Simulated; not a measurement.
## ZrO2 (Fm-3m), random displacements

Theory: DFT PBE, scalar-relativistic, plane waves, PAW. The runs took a 420 eV cutoff, a Γ-centred 6×6×6 mesh and Gaussian smearing (0.05 eV). No spin polarisation. Energies are free energies at this smearing, counted from the undisturbed cell; pressure is positive in compression.

Zero of the scan (as given, not relaxed at this level; this fluorite-type form isn't the usual structure):

```xyz
12
Lattice="5.0700 0.0000 0.0000 0.0000 -5.0700 0.0000 0.0000 0.0000 -5.0700" Properties=species:S:1:pos:R:3 pbc="T T T"
Zr    0.0000   -2.5350   -2.5350
Zr    2.5350    0.0000   -2.5350
Zr    2.5350   -2.5350    0.0000
Zr    0.0000    0.0000    0.0000
O     1.2675   -1.2675   -1.2675
O     3.8025   -3.8025   -1.2675
O     3.8025   -1.2675   -3.8025
O     1.2675   -3.8025   -3.8025
O     3.8025   -3.8025   -3.8025
O     1.2675   -1.2675   -3.8025
O     1.2675   -3.8025   -1.2675
O     3.8025   -1.2675   -1.2675
```

The atoms are displaced (Å, in the unstrained cell):

| atom | ux | uy | uz |
| --- | --- | --- | --- |
| Zr1 | 0.187 | -0.060 | -0.292 |
| Zr2 | 0.204 | 0.084 | 0.264 |
| Zr3 | -0.326 | -0.062 | 0.048 |
| Zr4 | -0.140 | 0.285 | -0.190 |
| O5 | -0.118 | 0.061 | -0.030 |
| O6 | -0.007 | -0.328 | 0.206 |
| O7 | 0.186 | 0.141 | 0.087 |
| O8 | -0.363 | 0.007 | -0.013 |
| O9 | 0.106 | 0.134 | -0.080 |
| O10 | -0.004 | -0.011 | 0.093 |
| O11 | -0.147 | -0.077 | 0.022 |
| O12 | 0.420 | -0.174 | -0.116 |

Strain (Voigt, engineering shear): (-0.0053, 0.0067, 0.0093, 0.0396, -0.0024, 0.0105).

What are the energy change, the stress and the forces?

ΔE = 977.9 meV/atom; stress (xx, yy, zz, yz, xz, xy; compression positive) (57.58, 27.08, 43.21, 1.25, 12.48, -6.30) GPa; gap on the mesh 1.63 eV.
```tsv
atom	Fx (eV/Å)	Fy	Fz
Zr1	-5.45	8.34	6.55
Zr2	-1.80	-7.22	-5.34
Zr3	1.94	3.71	0.21
Zr4	12.41	-16.14	14.79
O5	5.73	-0.49	1.20
O6	-14.86	11.85	-10.50
O7	-2.79	0.90	-1.11
O8	8.87	-5.16	-4.26
O9	-6.23	0.56	1.26
O10	3.59	-0.51	-2.32
O11	4.84	3.58	-2.45
O12	-6.25	0.58	1.97
```

Cost: 1 run of about 1.7 core-minutes, on Arm Neoverse V2 (shared hosts).